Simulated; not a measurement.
# BaSi₂: what symmetry allows forces and stress to be

```xyz
3
Lattice="4.2188 0.0000 0.0000 -2.1094 3.6536 0.0000 0.0000 0.0000 5.2365" Properties=species:S:1:pos:R:3 pbc="T T T"
Ba    0.0000    0.0000    0.0000
Si    0.0000    2.4357    2.2261
Si    2.1094    1.2179    3.0104
```

All numbers below come from an electronic-structure code, DFT PBE, scalar-relativistic, plane waves, PAW.

Cutoff 420 eV; k points 12×12×8 on the computed 3-atom cell (Γ-centred); Gaussian smearing, width 0.10 eV; no spin polarisation.

This distorted cell has space group P-3m1, with 12 operations.

Task: Without a calculation: in which directions can each atom feel a force?

Result: A force must be left unchanged by every operation that keeps its atom in place, so it lies in the space that those operations leave fixed. Atoms that the group maps onto each other feel forces of one size.
```tsv
atom	site symmetry	operations at the site	equivalent to atom	allowed force (Cartesian)
Ba1	-3m.	12	1	none
Si2	3m.	6	2	along (0.00, 0.00, 1.00)
Si3	3m.	6	2	along (0.00, 0.00, 1.00)
```

That leaves 1 independent force component of 9. A relaxation in this cell that keeps the symmetry moves the atoms in these directions alone.

Task: And the stress tensor?

Result: It must be invariant under the point group, which leaves 2 independent components: yz, xz, xy vanish; xx = yy.

Task: Do the computed values obey this?

Result: Yes. Forces (eV/Å):
```
Ba1  0.000  0.000  0.000
Si2  0.000  0.000  0.300
Si3  0.000  0.000 -0.300
```

Stress (GPa, compression positive, xx yy zz yz xz xy): -3.53 -3.53 0.12 0.00 0.00 0.00. The program imposes the same operations on density, forces and stress, so this confirms the analysis and is no independent test of the calculation.

The PBE single point behind this (3 atoms in its input) took 10 s of wall time on one thread (processor not recorded). The program was a development build.
